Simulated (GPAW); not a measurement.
# As: relaxation of cell and atoms with PBEsol+D3(BJ)+ATM

Crystal: As.

```
CELL_PARAMETERS angstrom
1.82500 -5.50000 0.00000
1.82500 5.50000 0.00000
0.00000 0.00000 4.47000
ATOMIC_POSITIONS crystal
As 0.39000 0.61000 0.56000
As 0.89000 0.11000 0.94000
As 0.61000 0.39000 0.44000
As 0.11000 0.89000 0.06000
```

This isn't the form of As at room conditions, which is rhombohedral.

```
Program             : GPAW 26.7.0
Task                : relaxation of cell and atoms
Functional          : PBEsol
Dispersion          : D3(BJ)+ATM
Potentials or basis : PAW data sets generated in the run's folder for this functional
Cutoff              : 600 eV
Basis               : pw
k mesh              : 5 × 5 × 4
Occupations         : fermi-dirac, width 0.05 eV
Spin                : no spin polarisation
Maxiter             : 150
Optimizer           : BFGS
Fmax                : 0.02 eV/Å
Max steps           : 60
Convergence         : density=1e-05 forces=0.0001
```

The relaxed volume is 20.29 Å³/atom. The relaxed cell is a = 5.624 Å, b = 5.624 Å, c = 4.067 Å, α = 90.00°, β = 90.00°, γ = 140.88°. The space group after relaxing (to 0.05 Å) is Cmce (No. 64), the energy gained by relaxing is 36.6 meV/atom and the ionic steps are 18. The pressure after relaxing is -0.1 GPa and the largest force after relaxing is 0.014 eV/Å. The band gap on the k mesh is none (metal or under the smearing width) and the dispersion energy per atom is -0.364 eV.

Forces in eV/Å, atoms in the order of the input:
```
As   0.000 -0.014 -0.001
As   0.000 -0.014  0.001
As   0.000  0.014  0.001
As   0.000  0.014 -0.001
```

Stress tensor (GPa, compression positive):
```
-0.06  0.00  0.00
 0.00 -0.13  0.00
 0.00  0.00 -0.04
```

The path:
```csv
step,energy change (eV),largest force (eV/Å),pressure (GPa),volume (Å³)
1,0.0000,0.0850,-2.36,89.74
2,-0.0066,0.0826,-2.15,89.42
3,-0.0575,0.4485,0.74,85.03
4,-0.0702,0.4432,1.05,84.16
5,-0.1201,0.1382,2.03,79.58
6,-0.1278,0.0409,1.00,80.54
7,-0.1305,0.0766,0.42,80.86
8,-0.1327,0.1072,0.12,81.04
9,-0.1382,0.1354,-0.37,81.36
10,-0.1424,0.1015,-0.50,81.46
11,-0.1446,0.0333,-0.29,81.30
12,-0.1451,0.0082,-0.06,81.12
13,-0.1453,0.0216,0.03,81.06
14,-0.1456,0.0327,0.08,81.03
15,-0.1459,0.0393,0.07,81.04
16,-0.1462,0.0361,0.00,81.10
17,-0.1464,0.0258,-0.07,81.16
18,-0.1464,0.0145,-0.08,81.17
```

Final structure:
```
As
1.0
     1.88306   -5.29988    0.00000
     1.88306    5.29988    0.00000
     0.00000    0.00000    4.06688
As
4
Cartesian
  1.8831 1.2192 2.2273
  1.8831 -4.0806 3.8730
  1.8831 -1.2192 1.8395
  1.8831 4.0806 0.1939
```

Levels at points of the mesh, in eV from the Fermi level:
| k point | band 8 | band 9 | band 10 | band 11 | band 12 | band 13 |
| --- | --- | --- | --- | --- | --- | --- |
| (0.00, 0.00, 0.00) | -2.50 | -1.66 | -0.51 | 2.23 | 2.84 | 3.15 |
| (0.00, 0.00, 0.50) | -1.99 | -0.36 | -0.36 | 0.84 | 0.84 | 1.32 |

Run time: 9.1 min on 1 thread of Arm Neoverse V1, on a shared host, peak memory 0.34 GiB.

Caveat: the k mesh is coarse (spacing up to 0.36 Å⁻¹), so the values aren't converged; the real-space grid changes only in steps as the cell moves; pairwise dispersion overbinds metals, which lowers pressure and volume; the program warned that so skewed a cell can give wrong results.
